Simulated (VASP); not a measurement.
GeSe: single point with PBE

GeSe:

```xyz
2
Lattice="0.0000 3.1729 3.1729 3.1729 0.0000 3.1729 3.1729 3.1729 0.0000" Properties=species:S:1:pos:R:3 pbc="T T T"
Ge    0.0000    0.0000    0.0000
Se    4.7593    4.7593    4.7593
```

Measurements of this composition are mostly on another form, of space group No. 62.

The cell isn't the ideal one: Mn -> Ge on all its sites, cell and atoms relaxed.

```yaml
Program: VASP 6.6.1
Task: single point
Functional: PBE
Potentials_or_basis: VASP PAW PBE potentials, release 64 (Ge_d, Se)
Cutoff: 520 eV
k_mesh: 6 × 6 × 6
Occupations: gaussian, width 0.1 eV
Spin: no spin polarisation
Dipole_correction: no
Further_INCAR_settings: ALGO = Fast; EDIFF = 1e-07; NBANDS = 17
```

The pressure is 0.1 GPa and the band gap on the k mesh is 0.15 eV, indirect (least direct gap 0.83 eV).

Levels at points of the mesh, in eV from the valence-band top:
| k point | band 8 | band 9 | band 10 | band 11 | band 12 | band 13 |
| --- | --- | --- | --- | --- | --- | --- |
| (0.00, 0.00, 0.00) | -2.18 | -2.18 | -2.18 | 1.40 | 1.40 | 1.40 |
| (0.50, 0.00, 0.00) | -2.80 | -2.80 | -2.31 | 2.32 | 2.32 | 4.10 |
| (0.50, 0.50, 0.00) | -3.60 | -3.60 | -0.68 | 0.15 | 4.75 | 4.75 |

Wall time 23 s on 1 thread of Intel(R) Xeon(R) Platinum 8488C (Sapphire Rapids) (shared host), peak memory 0.2 GiB.

A k mesh can miss the band edges.
